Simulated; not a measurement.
Input and command of a plane-wave DFT calculation:

```yaml
crystal:
  lattice:
    - [0.0, 2.8338, 2.8338]
    - [2.8338, 0.0, 2.8338]
    - [2.8338, 2.8338, 0.0]
  atoms:
    - { symbol: Zn, position: [0.0, 0.0, 0.0] }
    - { symbol: Se, position: [0.8248578003, 0.75, 0.75] }
basis:
  ecutwfc: 420
kpoints:
  mp_grid: { grid: [8, 8, 8] }
hamiltonian:
  xc: lda
scf:
  occupations: { method: gaussian, width: 0.05 }
output:
  forces: true
  stress: true
  eigenvalues: true
  write_density: true
  write_potential: true
  elf: true
  volumetric_format: npy
```

```bash
dft run input.yaml --threads 1 --pin off --max-ram 2560MiB --backend cpu --events-out ev --progress --plain --runs-dir out
```

Processor: Arm Neoverse V2, 1 thread, on a host shared with other jobs.

Task: Estimate time, memory and problem size.

Result: About 13 s on 1 thread of Arm Neoverse V2, with other jobs on the host, peak memory 0.41 GiB. It solves 18 bands at 150 k points (the mesh reduced by the symmetry that the task leaves, which can be less than the crystal's) with about 893 plane waves, in 6 SCF iterations.
